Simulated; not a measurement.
**Ca₄Mg₃H₁₄: Electrostatic potentials at the Ca nuclei**

Cell: a computed structure from the Materials Project (it need not be an observed phase), taken as it stands.

Space group P-62m (No. 189); a = 6.2395, c = 6.8603 Å, γ = 120.00°.

```
site  Wyckoff  site symmetry       x       y       z
 Ca1       2e            3.m  0.0000  0.0000  0.7351
 Ca3       2d           -6..  0.6667  0.3333  0.5000
  Mg       3f            m2m  0.4463  0.4463  0.0000
  H8       6i            ..m  0.3887  0.3887  0.7237
 H14       3g            m2m  0.7372  0.7372  0.5000
 H17       3f            m2m  0.7707  0.7707  0.0000
 H20       2c           -6..  0.6667  0.3333  0.0000
```

One atom of each set is listed.

Level of theory: DFT, r2SCAN, plane waves and PAW, scalar-relativistic, 500 eV cutoff, Γ-centred 5×5×4 k-points, Fermi–Dirac smearing 0.02 eV.

The potential at a nucleus is that of all electrons and the other nuclei. A higher potential binds the core electrons more strongly, so differences between sites of one element are the initial-state part of core-level shifts.

**Question.** Rank the Ca sites by the potential at the nucleus, lowest first, and give each against the lowest.
A. Ca3: 9 H at 2.33–2.47 Å
B. Ca1: 9 H at 2.30–2.43 Å

**Answer.** B (0.00 V), A (0.55 V).

Timing: the run behind this (21 atoms in its input) needed 47 s (wall time) on one thread of Arm Neoverse V2. Launch command: `dft run input.yaml --threads 1 --pin off --max-ram 2560MiB --backend cpu --events-out ev --progress --plain --runs-dir out`. The host was shared, so the time is rough. The program was a development build.
